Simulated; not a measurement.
# CuI (F-43m), a vibration from a frozen displacement

These are results of DFT PBEsol, scalar-relativistic, plane waves, PAW, not measurements. Cutoff 420 eV, Γ-centred 8×8×8 k-points, Gaussian smearing of 0.05 eV. Spin–orbit coupling is left out, which matters for the heavy elements here. No spin polarisation. Energies are free energies at this smearing, counted from the undisturbed cell; pressure is positive in compression.

Reference structure (as given, not relaxed at this level; it stands at -2.6 GPa):

```
Cu I
1.0
     0.00000    3.03150    3.03150
     3.03150    0.00000    3.03150
     3.03150    3.03150    0.00000
Cu I
1 1
Cartesian
  4.5473 4.5473 4.5473
  0.0000 0.0000 0.0000
```

Every I atom is moved by x along the Cartesian unit vector (-0.577, -0.577, -0.577); the cell and all other atoms stay fixed. The cell's volume is 55.72 Å³; the moved atoms weigh 126.904 u together and the others 63.546 u.

| x (Å) | ΔE (meV/cell) | total force on the moved atoms along the move (eV/Å) | pressure (GPa) |
| --- | --- | --- | --- |
| -0.2000 | 31.37 | 0.2610 | -2.0187 |
| -0.1500 | 19.22 | 0.2227 | -2.2477 |
| -0.1000 | 9.33 | 0.1697 | -2.4302 |
| -0.0500 | 2.56 | 0.0975 | -2.5516 |
| 0.0000 | 0.00 | 0.0000 | -2.5960 |
| 0.0500 | 3.10 | -0.1299 | -2.5455 |
| 0.1000 | 13.69 | -0.3016 | -2.3807 |
| 0.1500 | 34.12 | -0.5253 | -2.0805 |
| 0.1750 | 48.91 | -0.6608 | -1.8722 |
| 0.2000 | 67.31 | -0.8144 | -1.6210 |

Q: What frequency belongs to this motion?

A: The force constant is k = −dF/dx = 2.274 eV/Å², from the parabola through x = -0.0500, 0 and 0.0500. In every cell the moved atoms swing against the rest, so the mass is μ = m₁m₂/(m₁ + m₂) = 42.343 u, and ν̃ = 521.5 cm⁻¹ × √(|k|/μ) = 121 cm⁻¹, at this cell's pressure of -2.6 GPa. To first order in x, and within 1 %, the force on every atom lies along the move and, within each of the two groups, in proportion to the atom's mass, so this is itself a mode at the zone centre of this cell, taken without macroscopic field (the transverse frequency in a polar insulator).

Q: How far does the harmonic law reach?

A: At x = -0.200 Å, kx²/2 = 45.48 meV against the computed 31.37 meV (-31.0 %): the well softens in this direction at large amplitude.

Run times: 10 of the runs behind this (PBEsol single point; inputs of 2 atoms) took 4 to 7.9 s of wall time each (median 7 s), on one thread (processor not recorded). The program was a development build.
